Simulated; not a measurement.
## K3NaSe2O8 — ⁴¹K nuclear quadrupole resonance

Cell: a Materials Project structure (computed, not necessarily an observed phase) whose atoms were relaxed with PBE, the cell held.

Space group P-3m1 (No. 164); a = 5.8141, c = 7.4564 Å, γ = 120.00°.

```
site  Wyckoff  site symmetry       x       y       z
  K1       1b           -3m.  0.0000  0.0000  0.5000
  K2       2d            3m.  0.6667  0.3333  0.1592
  Na       1a           -3m.  0.0000  0.0000  0.0000
  Se       2d            3m.  0.6667  0.3333  0.7189
  O7       6i            .m.  0.3578  0.1789  0.8004
 O13       2d            3m.  0.3333  0.6667  0.5014
```

One atom of each set is listed.

Level of theory: DFT, PBE, plane waves and PAW, scalar-relativistic, 420 eV cutoff, Γ-centred 5×5×4 k-points, Fermi–Dirac smearing 0.02 eV.

⁴¹K: I = 3/2, Q = 73.40 mb (year-2017 value). Static lattice, zero field.

(1) Predict the zero-field ⁴¹K lines of each site.

(2) And for ³⁹K (I = 3/2, Q = 60.30 mb) on K1?

Results:

(1) For I = 3/2 there is one line, ν = (|C_Q|/2)(1 + η²/3)^½. Sites with |C_Q| under 0.05 MHz are left out.

```json
{"site": "K1", "atoms": "1", "V_zz (10²¹ V/m²)": "-1.86", "C_Q (MHz)": "-3.30", "η": "0.00", "line frequencies (MHz)": "1.65"}
```

(2) C_Q scales with Q to -2.71 MHz, with lines at 1.36 MHz.

An axis of threefold or higher order runs through K1, so V_zz lies along it and η is zero.

The run behind this (14 atoms in its input) needed 57 s of wall time on one thread of Arm Neoverse V1. The command was `dft run input.yaml --threads 1 --pin off --max-ram 2560MiB --backend cpu --events-out ev --progress --plain --runs-dir out`. The host was shared, and the program was a development build.
